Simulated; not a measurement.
## How the vibrations of Au change with volume

Theory: DFT LDA, scalar-relativistic, plane waves, PAW. Plane waves to 420 eV; Γ-centred k mesh 20×20×20; Fermi-Dirac smearing of 0.15 eV. No spin polarisation. Phonons by linear response, acoustic sum rule imposed.

Relaxed structure:
```xyz
1
Lattice="0.0000 2.0240 2.0240 2.0240 0.0000 2.0240 2.0240 2.0240 0.0000" Properties=species:S:1:pos:R:3 pbc="T T T"
Au    0.0000    0.0000    0.0000
```

In a metal, frequencies depend on the k mesh and the smearing, soft modes most. Spin–orbit coupling is left out, which can shift energies with elements as heavy as these.

Cells at 0.98 and 1.02 times the equilibrium volume were relaxed in shape and atoms as far as symmetry leaves them free; γ = −d ln ν / d ln V, modes matched by rank. Linear response on a 2×2×2 q mesh; q in fractions of the reciprocal vectors.

Question: Give the frequencies (cm⁻¹) at the three volumes and the mode Grüneisen parameters.

Answer:
```csv
q,0.98 V,V,1.02 V,γ,degeneracy
0.00 0.00 -0.50,64,61,57,2.75,2
0.00 0.00 -0.50,169,159,150,2.95,1
0.00 -0.50 -0.50,94,89,83,3.28,2
0.00 -0.50 -0.50,165,155,146,2.95,1
```

Question: What pressures hold the two strained cells, and what bulk modulus follows?

Answer: 4.15 GPa at 0.98 V and -3.63 GPa at 1.02 V, so B = −dP/d ln V ≈ 194 GPa.

Cost: 6 runs of about 11 core-minutes in all, on Intel Xeon Processor @ 2.50GHz (Skylake/Cascade Lake) (shared hosts).